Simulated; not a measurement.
CdBr₂: hydrostatic pressure series

Method: DFT PBEsol, scalar-relativistic, plane waves, PAW. Settings: 420 eV cutoff, 9×9×9 k-mesh, Gaussian smearing of 0.02 eV, no spin polarisation.

The relaxed crystal:

```xyz
3
Lattice="1.9847 1.1459 6.5697 -1.9847 1.1459 6.5697 0.0000 -2.2917 6.5697" Properties=species:S:1:pos:R:3 pbc="T T T"
Cd    0.0000    0.0000    0.0000
Br    0.0000    0.0000    5.0162
Br    0.0000    0.0000   14.6930
```

Cell and atoms are relaxed at each pressure within the symmetry of the start, at zero temperature, so transitions that lower the symmetry aren't seen. The k-mesh given is that at zero pressure and may differ at others. a, b and c are the lengths of the cell vectors above. Gaps are Kohn–Sham gaps over the whole zone.

Pressures computed: 3, 8, 15, 30, 60 GPa.

Problem. At which pressure does the cell have a = 6.004, b = 6.004 and c = 6.004 Å?

Solution. About 15 GPa, where V/V0 = 0.717 and the gap is 2.51 eV.

Cost: 11 of the runs behind this (inputs of 3 atoms) took 9.8 to 46 s of wall time each (median 37 s), on 1 to 2 threads of Arm Neoverse V1 (where recorded). Among them: PBEsol cell relaxation, 39 s on 2 threads. Some hosts were shared with other jobs. The program was a development build.
